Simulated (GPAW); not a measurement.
# EuF2 (Fm-3m) in GPAW: convergence with plane-wave cutoff (eV)

Aim: find how far plane-wave cutoff (eV) must go before the results for EuF2 settle, at PBE. This setting moves, with any that are tied to it; all else stays.

Everything below comes from runs of GPAW 26.7.0. Logs are shortened: lines on timing, memory, paths and dates and some standing lists are left out, and cuts for length are marked. The log counts tension as positive stress, the text compression.

## (1) The crystal as given

Symmetry: Fm-3m, No. 225, cubic system. The conventional cell has a = 5.796 Å, b = 5.796 Å, c = 5.796 Å, α = 90.00°, β = 90.00°, γ = 90.00°. Eu (site symmetry m-3m) has 8 F at 2.51 Å as nearest neighbours. F (site symmetry -43m) is surrounded by 4 Eu at 2.51 Å.

## (2) With plane-wave cutoff (eV) 300

Contents of run.py:

```python
from ase.dft.bandgap import bandgap
from ase.io import read, write
from ase.units import GPa
from gpaw import GPAW, PW, setup_paths

setup_paths.insert(0, '.')

atoms = read('EuF2.xyz')
atoms.set_initial_magnetic_moments([7.0, 0.0, 0.0])

calc = GPAW(mode=PW(300),
            xc='PBE',
            kpts={'size': (6, 6, 6), 'gamma': True},
            occupations={'name': 'fermi-dirac', 'width': 0.05},
            setups={'Eu': 'jth', 'F': 'jth'},
            nbands=-16,
            convergence={'density': 1e-05, 'energy': 1e-05},
            maxiter=100,
            txt='gpaw.txt')
atoms.calc = calc
energy = atoms.get_potential_energy()
forces = atoms.get_forces()
stress = atoms.get_stress()
calc.write('gs.gpw')
write('result.traj', atoms)
print(f'Energy: {energy:.6f} eV')
print('Forces (eV/A):')
print(forces.round(4))
print('Stress (GPa):', (stress / GPa).round(3))
print('Moments:', calc.get_magnetic_moments().round(3))
print('Fermi level:', round(calc.get_fermi_level(), 4), 'eV')
print(f'Gap: {bandgap(calc)[0]:.4f} eV, direct: {bandgap(calc, direct=True)[0]:.4f} eV')
```

Contents of EuF2.xyz:

```xyz
3
Lattice="0.0000000000 2.8980000000 2.8980000000 2.8980000000 0.0000000000 2.8980000000 2.8980000000 2.8980000000 0.0000000000" Properties=species:S:1:pos:R:3 pbc="T T T"
Eu     0.0000000000      0.0000000000      0.0000000000
F      4.3470000000      4.3470000000      4.3470000000
F      1.4490000000      1.4490000000      1.4490000000
```

Potentials or basis: JTH PAW 2.0, PBE, pw.

The run is started by

```console
$ OMP_NUM_THREADS=1 python run.py
```

gpaw.txt:

```text
__  _  _
 | _ |_)|_||  |
 |__||  | ||/\| - 26.7.0

Input parameters:
  mode=PW(ecut=300.0),
  convergence={'density': 1e-05, 'energy': 1e-05},
  kpts=MonkhorstPack(size=(6, 6, 6), gamma=True),
  maxiter=100,
  nbands=-16,
  occupations=Occupations(name='fermi-dirac', width=0.05),
  setups={'Eu': 'jth', 'F': 'jth'},
  xc=XC(name='PBE')

Diagonalizing LCAO Hamiltonian
Converting LCAO to pw mode

                     F

            F

       Eu

Atoms  # Å, Bohr magnetons
|   | symbol |        x |        y |        z |    initial magnetic moments |
|---|--------|----------|----------|----------|-----------------------------|
| 0 |     Eu | 0.000000 | 0.000000 | 0.000000 | ( 0.0000,  0.0000,  7.0000) |
| 1 |      F | 4.347000 | 4.347000 | 4.347000 | ( 0.0000,  0.0000,  0.0000) |
| 2 |      F | 1.449000 | 1.449000 | 1.449000 | ( 0.0000,  0.0000,  0.0000) |

Unit cell  # Å
| periodic |        x |        y |        z |  lengths |    angles |
|----------|----------|----------|----------|----------|-----------|
|      yes | 0.000000 | 2.898000 | 2.898000 | 4.098391 | 60.000000 |
|      yes | 2.898000 | 0.000000 | 2.898000 | 4.098391 | 60.000000 |
|      yes | 2.898000 | 2.898000 | 0.000000 | 4.098391 | 60.000000 |

Number of symmetries: 48
[... 51 lines left out ...]

BZ-sampling:
  Number of BZ points: 216
  Number of IBZ points: 16

  Monkhorst-Pack size: [6, 6, 6]
  Monkhorst-Pack shift: [0.08333333333333333, 0.08333333333333333, 0.08333333333333333]

K-points  # in reciprocal-cell coordinates
|     |                                coordinates |     weight |
|-----|--------------------------------------------|------------|
|   0 | (  0.00000000,   0.00000000,   0.00000000) | 0.00462963 |
|   1 | (  0.16666667,   0.16666667,   0.00000000) | 0.02777778 |
|   2 | (  0.16666667,   0.16666667,   0.16666667) | 0.03703704 |
|   3 | (  0.33333333,   0.16666667,   0.16666667) | 0.05555556 |
|   4 | (  0.33333333,   0.33333333,  -0.33333333) | 0.05555556 |
|   5 | (  0.33333333,   0.33333333,   0.00000000) | 0.02777778 |
|   6 | (  0.33333333,   0.33333333,   0.16666667) | 0.11111111 |
|   7 | (  0.33333333,   0.33333333,   0.33333333) | 0.03703704 |
|   8 | (  0.50000000,   0.33333333,  -0.33333333) | 0.11111111 |
|   9 | (  0.50000000,   0.33333333,  -0.16666667) | 0.05555556 |
| ... |                                            |            |
|  15 | (  0.50000000,   0.50000000,   0.50000000) | 0.01851852 |

Plane wave coefficients: 589
Cutoff: 300.0 eV

Spin-components: 2 (collinear spins)
Bands:           35
Projectors:      16
Spin-degeneracy: 1
Datatype:        complex128

Parallelization:
  kpt:    1
  domain: 1
  band:   1

Density:
  Valence electrons: 31.0
  Components: 2
  Grid points: [18 18 18]
  Charge: 0.0  # |e|

Potential:
  Grid points: [18 18 18]

species:
  Eu:
    name:    Europium
    Z:       63.0
    valence: 17
    core:    46
    charge:  0.0  # [|e|]
    compensation charges:
      type: sinc
      rc: 1.22  # [Å]
      lmax: 2
    cutoffs:
      filter: 1.33  # [Å]
      core: 1.87  # [Å]
    projectors
    | kind |    occ | energy [eV] | rcut [Å] |
    |------|--------|-------------|----------|
    |   5s |  2.000 |     -48.224 |    1.060 |
    |   6s |  2.000 |      -4.060 |    1.060 |
    |   5p |  6.000 |     -26.635 |    1.334 |
    |    p |        |      40.817 |    1.334 |
    |   5d |  1.000 |      -2.639 |    1.334 |
    |    d |        |      27.211 |    1.334 |
    |   4f |  6.000 |      -8.363 |    1.334 |
    |    f |        |      17.007 |    1.334 |

    Using partial waves for Eu as LCAO basis

  F:
    name:    Fluorine
    Z:       9.0
    valence: 7
    core:    2
    charge:  0.0  # [|e|]
    compensation charges:
      type: sinc
      rc: 0.64  # [Å]
      lmax: 2
    cutoffs:
      filter: 0.74  # [Å]
      core: 0.75  # [Å]
    projectors
    | kind |    occ | energy [eV] | rcut [Å] |
    |------|--------|-------------|----------|
    |   2s |  2.000 |     -29.900 |    0.742 |
    |    s |        |      27.211 |    0.742 |
    |   2p |  5.000 |     -11.112 |    0.742 |
    |    p |        |      27.211 |    0.742 |

    Using partial waves for F as LCAO basis

Reference energy: -300506.961409  # eV

eigensolver:
  PPCG
  Converge bands: occupied
  niter=2

density mixing:
  MSR1-Mixer
  Pratt-step length: 0.05
  Maximum mixing coefficient: 0.75
  Old densities: 10
  SVD Regularization: 0.005
  Good broyden scale: 1.0
  Trust region scale: 1.0
  Backstep threshold: 4.0
  History deletion threshold: 6.0
  Fourier metric: weight=20.0, sigma=0.015

occupation numbers:
  Fermi-Dirac:
    width: 0.0500  # eV

poisson solver:
  ecut: 2400.0  # eV

xc functional:
  name: PBE with 2 nearest neighbor stencil

convergence criteria:
- Maximum integral of absolute [dens]ity change: 1e-05 electrons / valence electron
- Maximum [total energy] change in last 3 cyles: 1e-05 eV / valence electron
- Maximum integral of absolute [eigenst]ate change: 4e-08 eV^2 / valence electron
maximum number of iterations: 100

SCF iterations
|iter     | |      energy | eigst |  dens |  magmom |
|---------|-|-------------|-------|-------|---------|
|iter:   1| |  -24.208234 | -0.66 |       |  +6.9199|
|iter:   2| |  -23.086222 | -2.32 | -0.74 |  +6.9239|
|iter:   3| |  -19.138532 | -1.01 | -0.78 |  +6.9677|
|iter:   4| |  -19.215652 | -2.42 | -1.43 |  +6.9411|
|iter:   5| |  -19.074018 | -2.18 | -1.42 |  +6.9612|
|iter:   6| |  -19.057361 | -3.24 | -1.80 |  +6.9701|
|iter:   7| |  -19.060470 | -3.99 | -2.43 |  +6.9930|
|iter:   8| |  -19.057776 | -4.21 | -2.23 |  +6.9926|
|iter:   9| |  -19.057618 | -6.05 | -3.11 |  +6.9920|
|iter:  10| |  -19.057643c| -7.54c| -3.84 |  +6.9908|
|iter:  11| |  -19.057634c| -7.82c| -4.07 |  +6.9906|
|iter:  12| |  -19.057632c| -8.09c| -4.95 |  +6.9907|
|iter:  13| |  -19.057631c| -8.43c| -5.36c|  +6.9907|

Converged in 13 steps
Energy contributions relative to reference atoms: (reference = -300506.961409)

Energy contributions:
  Kinetic:          94.843599
  Coulomb:         -75.461076
  Zero:             -0.629706
  External:          0.000000
  Xc:              -37.804131
  Entropy:          -0.012634
  Spinorbit:         0.000000
  ----------------------------
  Free energy:     -19.063948
  Extrapolated:    -19.057631

dipole moment: (-34.846299, -34.846299, -34.846299)  # |e|*Ang

Total magnetic moment: (0.000000, 0.000000, 6.990714)

Local magnetic moments
|        x |        y |         z |
|----------|----------|-----------|
| 0.000000 | 0.000000 |  6.776501 |  # Eu   0
| 0.000000 | 0.000000 | -0.006742 |  # F    1
| 0.000000 | 0.000000 | -0.006742 |  # F    2

Fermi level: 7.092
Eigenvalues  # (at kpt = [0.000, 0.000, 0.000])
| band index |      eig [eV] | occ [0-1] |      eig [eV] | occ [0-1] |
|------------|---------------|-----------|---------------|-----------|
|          0 |       -35.331 |     1.000 |       -32.300 |     1.000 |
|        ... |               |           |               |           |
|          9 |         0.180 |     1.000 |         0.243 |     1.000 |
|         10 |         0.183 |     1.000 |         0.246 |     1.000 |
|         11 |         0.183 |     1.000 |         0.246 |     1.000 |
|         12 |         6.272 |     1.000 |         6.764 |     0.999 |
|         13 |         6.823 |     0.995 |        10.141 |     0.000 |
|         14 |         6.824 |     0.995 |        10.141 |     0.000 |
|         15 |         6.824 |     0.995 |        11.416 |     0.000 |
|         16 |         6.843 |     0.993 |        11.416 |     0.000 |
|         17 |         6.843 |     0.993 |        11.416 |     0.000 |
|         18 |         6.843 |     0.993 |        11.578 |     0.000 |
|         19 |         6.844 |     0.993 |        11.578 |     0.000 |
|         20 |         9.126 |     0.000 |        11.578 |     0.000 |
|         21 |         9.126 |     0.000 |        11.600 |     0.000 |
|         22 |        11.770 |     0.000 |        12.767 |     0.000 |
|         23 |        11.771 |     0.000 |        12.767 |     0.000 |
|        ... |               |           |               |           |
|         34 |        27.246 |     0.000 |        28.183 |     0.000 |

No gap
No difference between direct/indirect transitions

Forces  # eV/Ang
|        x |       y |        z |
|----------|---------|----------|
|  0.00000 | 0.00000 | -0.00000 |  # Eu   0
| -0.00000 | 0.00000 | -0.00000 |  # F    1
|  0.00000 | 0.00000 | -0.00000 |  # F    2

Stress tensor  # eV/Ang^3
|        x |         y |         z |
|----------|-----------|-----------|
| 0.676123 |  0.000000 |  0.000000 |
| 0.000000 |  0.676123 | -0.000000 |
| 0.000000 | -0.000000 |  0.676123 |

# Writing to gs.gpw (mode='')
```

Wall time 31 s (1 thread of Arm Neoverse V1, shared host); peak memory 0.16 GiB.

Results:

* Free energy: -19.0639 eV
* Pressure: -108.3 GPa
* Band gap on the k mesh: none (metal or under the smearing width)
* Net moment: 6.99 μB per cell
* Site moments: Eu +6.78; F -0.01 μB

## (3) With plane-wave cutoff (eV) 350

run.py: that of step 2 with these lines changed.

```diff
@@ -10,3 +10,3 @@
 
-calc = GPAW(mode=PW(300),
+calc = GPAW(mode=PW(350),
             xc='PBE',
```

EuF2.xyz is that of step 2.

Potentials or basis: JTH PAW 2.0, PBE, pw.

The run is started by

```console
$ OMP_NUM_THREADS=1 python run.py
```

Run time: 35 s. Hardware: 1 thread of Arm Neoverse V1, shared host; peak memory 0.16 GiB.

Results:

- Free energy: -24.6466 eV
- Pressure: -48.0 GPa
- Band gap on the k mesh: none (metal or under the smearing width)
- Net moment: 6.99 μB per cell
- Site moments: Eu +6.78; F -0.01 μB

## (4) With plane-wave cutoff (eV) 400

run.py: that of step 3 with these lines changed.

```diff
@@ -10,3 +10,3 @@
 
-calc = GPAW(mode=PW(350),
+calc = GPAW(mode=PW(400),
             xc='PBE',
```

EuF2.xyz is that of step 3.

The run is started by

```console
$ OMP_NUM_THREADS=1 python run.py
```

It took 35 s on 1 thread of Arm Neoverse V1, shared host; peak memory 0.17 GiB.

What came out:

| Item | Value |
| --- | --- |
| Free energy | -26.7702 eV |
| Pressure | -18.2 GPa |
| Band gap on the k mesh | none (metal or under the smearing width) |
| Net moment | 6.99 μB per cell |
| Site moments | Eu +6.78; F -0.01 μB |

## (5) With plane-wave cutoff (eV) 500

run.py: that of step 4 with these lines changed.

```diff
@@ -10,3 +10,3 @@
 
-calc = GPAW(mode=PW(400),
+calc = GPAW(mode=PW(500),
             xc='PBE',
```

EuF2.xyz is that of step 4.

The run is started by

```console
$ OMP_NUM_THREADS=1 python run.py
```

Wall time 60 s (1 thread of Arm Neoverse V1, shared host); peak memory 0.19 GiB.

Results:

```yaml
Free_energy: -27.7330 eV
Pressure: 1.5 GPa
Band_gap_on_the_k_mesh: none (metal or under the smearing width)
Net_moment: 6.99 μB per cell
Site_moments: Eu +6.78; F -0.01 μB
```

## (6) With plane-wave cutoff (eV) 600

run.py: that of step 5 with these lines changed.

```diff
@@ -10,3 +10,3 @@
 
-calc = GPAW(mode=PW(500),
+calc = GPAW(mode=PW(600),
             xc='PBE',
```

EuF2.xyz is that of step 5.

Potentials or basis: JTH PAW 2.0, PBE, pw.

The run is started by

```console
$ OMP_NUM_THREADS=1 python run.py
```

Wall time 66 s (1 thread of Arm Neoverse V1, shared host); peak memory 0.2 GiB.

The run converged. Its results:

| Item | Value |
| --- | --- |
| Free energy | -27.7840 eV |
| Pressure | 3.6 GPa |
| Band gap on the k mesh | none (metal or under the smearing width) |
| Net moment | 6.99 μB per cell |
| Site moments | Eu +6.78; F -0.01 μB |

## (7) With plane-wave cutoff (eV) 700

run.py: that of step 6 with these lines changed.

```diff
@@ -10,3 +10,3 @@
 
-calc = GPAW(mode=PW(600),
+calc = GPAW(mode=PW(700),
             xc='PBE',
```

EuF2.xyz is that of step 6.

The run is started by

```console
$ OMP_NUM_THREADS=1 python run.py
```

It took 91 s on 1 thread of Arm Neoverse V1, shared host; peak memory 0.23 GiB.

Results (log left out):

```
Free energy            : -27.8054 eV
Pressure               : 3.1 GPa
Band gap on the k mesh : none (metal or under the smearing width)
Net moment             : 6.99 μB per cell
Site moments           : Eu +6.78; F -0.01 μB
```

## (8) With plane-wave cutoff (eV) 800

run.py: that of step 7 with these lines changed.

```diff
@@ -10,3 +10,3 @@
 
-calc = GPAW(mode=PW(700),
+calc = GPAW(mode=PW(800),
             xc='PBE',
```

EuF2.xyz is that of step 7.

The run is started by

```console
$ OMP_NUM_THREADS=1 python run.py
```

It took 95 s on 1 thread of Arm Neoverse V1, shared host; peak memory 0.24 GiB.

Results (log left out):

```yaml
Free_energy: -27.8463 eV
Pressure: 3.0 GPa
Band_gap_on_the_k_mesh: none (metal or under the smearing width)
Net_moment: 6.99 μB per cell
Site_moments: Eu +6.78; F -0.01 μB
```

## (9) With plane-wave cutoff (eV) 1000

run.py: that of step 8 with these lines changed.

```diff
@@ -10,3 +10,3 @@
 
-calc = GPAW(mode=PW(800),
+calc = GPAW(mode=PW(1000),
             xc='PBE',
```

EuF2.xyz is that of step 8.

Potentials or basis: JTH PAW 2.0, PBE, pw.

The run is started by

```console
$ OMP_NUM_THREADS=1 python run.py
```

Run time: 1.9 min. Hardware: 1 thread of Arm Neoverse V1, shared host; peak memory 0.29 GiB.

It converged, with:

* Free energy: -27.8877 eV
* Pressure: 3.6 GPa
* Band gap on the k mesh: none (metal or under the smearing width)
* Net moment: 6.99 μB per cell
* Site moments: Eu +6.78; F -0.01 μB

## (10) With plane-wave cutoff (eV) 1200

run.py: that of step 9 with these lines changed.

```diff
@@ -10,3 +10,3 @@
 
-calc = GPAW(mode=PW(1000),
+calc = GPAW(mode=PW(1200),
             xc='PBE',
```

EuF2.xyz is that of step 9.

The run is started by

```console
$ OMP_NUM_THREADS=1 python run.py
```

It took 2.8 min on 1 thread of Arm Neoverse V1, shared host; peak memory 0.35 GiB.

Results (log left out):

```
Free energy            : -27.8902 eV
Pressure               : 3.7 GPa
Band gap on the k mesh : none (metal or under the smearing width)
Net moment             : 6.99 μB per cell
Site moments           : Eu +6.78; F -0.01 μB
```

## (11) Summary

| plane-wave cutoff (eV) | energy less the tightest run, at zero smearing (meV/atom) | pressure (GPa) | SCF cycles | CPU time (s) | peak memory (GiB) |
| --- | --- | --- | --- | --- | --- |
| 300 | 2942.31 | -108.33 | 13 | 31 | 0.16 |
| 350 | 1081.30 | -47.98 | 14 | 35 | 0.16 |
| 400 | 373.35 | -18.19 | 15 | 35 | 0.17 |
| 500 | 52.39 | 1.54 | 14 | 60 | 0.19 |
| 600 | 35.39 | 3.62 | 15 | 66 | 0.2 |
| 700 | 28.25 | 3.12 | 15 | 91 | 0.23 |
| 800 | 14.63 | 3.02 | 15 | 95 | 0.24 |
| 1000 | 0.81 | 3.57 | 14 | 120 | 0.29 |
| 1200 | 0.00 | 3.68 | 13 | 170 | 0.35 |

Against the tightest run, the energy stays within 1 meV/atom from 1000 on. Not settled before the last step: the pressure (to 0.1 GPa). The tightest run that finished is the yardstick and may itself not be fully converged.

Caveats: one-centre terms of the f shell are cut off; the program truncates these outside data sets; spin-orbit coupling is left out, which moves the levels of the heavy elements; a cell with one magnetic atom can't hold antiferromagnetic order, which such compounds often take; without U or exact exchange the f levels are misplaced, which can close gaps and shift moments and volumes.
